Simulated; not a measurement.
Runs of the program on AlFe3. It takes space group Fm-3m (No. 225, cubic). The conventional cell has a = 5.774 Å, b = 5.774 Å, c = 5.774 Å, α = 90.00°, β = 90.00°, γ = 90.00°. Fe (site symmetry -43m) has 4 Al at 2.50 Å and 4 Fe at 2.50 Å as nearest neighbours. Fe (site symmetry m-3m) is surrounded by 8 Fe at 2.50 Å. Around Al (site symmetry m-3m) lie 8 Fe at 2.50 Å. The cell comes from a database or a generator and needn't be the stable form of this composition.

| spin | fixed moment (μB) | k mesh | gap on the mesh (eV) | pressure (GPa) | moment (μB) |
| --- | --- | --- | --- | --- | --- |
| non-collinear, random start | - | 6 × 6 × 6 | none | -2.3 | 6.18 |
| collinear, ferrimagnetic start | - | 8 × 8 × 8 | none | -2.8 | 6.06 |
| collinear, program default start | 0.0 | 7 × 7 × 7 | - | -15.1 | 0.00 |
| collinear, ferromagnetic start | 4.5 | 7 × 7 × 7 | - | -8.2 | 4.50 |
| collinear, ferromagnetic start | 6.8 | 7 × 7 × 7 | - | (a) | 6.80 |
| collinear, ferromagnetic start | 2.2 | 7 × 7 × 7 | - | (b) | 2.20 |
| collinear, ferromagnetic start | 13.5 | 7 × 7 × 7 | - | 66.9 | 13.50 |
| off | - | 8 × 8 × 8 | none | -15.1 | - |

Alike in all rows: task single point; level PBE; potentials or basis built-in PAW; cell as given; cutoff (eV) 420; smearing fermi-dirac 0.05 eV.

Task: Estimate the missing entries.

Result: (a) 1.0; (b) -11.3.

Caveats: the total moment is fixed, so each spin has its own Fermi level (some runs); the thresholds are loose for stress (some runs); the starting moments weren't kept (some runs); the pressure on the cell as given is tens of GPa (some runs).

A gap of «none» marks a metal or a gap under the smearing width.

Time and hardware: 8 timed runs behind this (PBE single point; inputs of 4 atoms) took 2 to 35 s of wall time each (median 5.5 s), on 2 threads of Intel Xeon Platinum 8259CL (Skylake/Cascade Lake). Launch command: `dft run input.yaml --threads 2 --pin off --max-ram 5632MiB --backend cpu --events-out ev --progress --plain --runs-dir out`. The hosts were shared with other jobs. The program was a development build.
